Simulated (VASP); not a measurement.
Here is a VASP 6.6.1 calculation.

The input INCAR:

```
SYSTEM = TaS2
PREC = Accurate
ENCUT = 520
EDIFF = 1E-6
ISMEAR = 0
SIGMA = 0.05
LREAL = .FALSE.
LASPH = .TRUE.
NELM = 150
ALGO = Normal
ISIF = 2
LWAVE = .FALSE.
LCHARG = .TRUE.
ISPIN = 2
MAGMOM = 0.72 -0.72 -0.08 0.08 -0.08 0.08
LORBIT = 11
LMAXMIX = 4
LDAU = .TRUE.
LDAUTYPE = 2
LDAUL = 2 -1
LDAUU = 8 0
LDAUJ = 0 0
LDAUPRINT = 1
LELF = .TRUE.
LVHAR = .TRUE.
NBANDS = 36
```

KPOINTS

```
Automatic mesh
0
G
  7 7 2
  0 0 0
```

The input POSCAR:

```
TaS2
1.0
    3.3140005200      0.0000000000      0.0000000000
   -1.6570002600      2.8700086400      0.0000000000
    0.0000000000      0.0000000000     12.0969990500
Ta S
2 4
Direct
    0.0000000000      0.0000000000      0.2500000000
    0.0000000000      0.0000000000      0.7500000000
    0.3333333333      0.6666666667      0.1212000000
    0.6666666667      0.3333333333      0.6212000000
    0.3333333333      0.6666666667      0.3788000000
    0.6666666667      0.3333333333      0.8788000000
```

Potentials or basis: VASP PAW LDA potentials, release 64 (Ta_pv, S).

Command:

```console
$ cat potpaw_LDA.64/Ta_pv/POTCAR potpaw_LDA.64/S/POTCAR > POTCAR
$ mpirun -np 1 vasp_std > vasp.out
```

Estimate the net moment.

0.00 μB per cell.

Predict the band gap on the k mesh.

none (metal or under the smearing width).

What does it give for the pressure?

5.8 GPa.

Forces on the atoms (eV/Å):
```
Ta   0.000  0.000  0.000
Ta   0.000  0.000  0.000
S    0.000  0.000 -0.718
S    0.000  0.000 -0.718
S    0.000  0.000  0.718
S    0.000  0.000  0.718
```

The run has no spin-orbit coupling, so splittings on Ta are missing. The state reached can hang on the start; a lower one may exist.

Run time: the LDA+U single point behind this (6 atoms in its input) needed 2 min of wall time on one MPI rank of AMD EPYC 9R45 (Zen 5). The host was shared with other jobs.
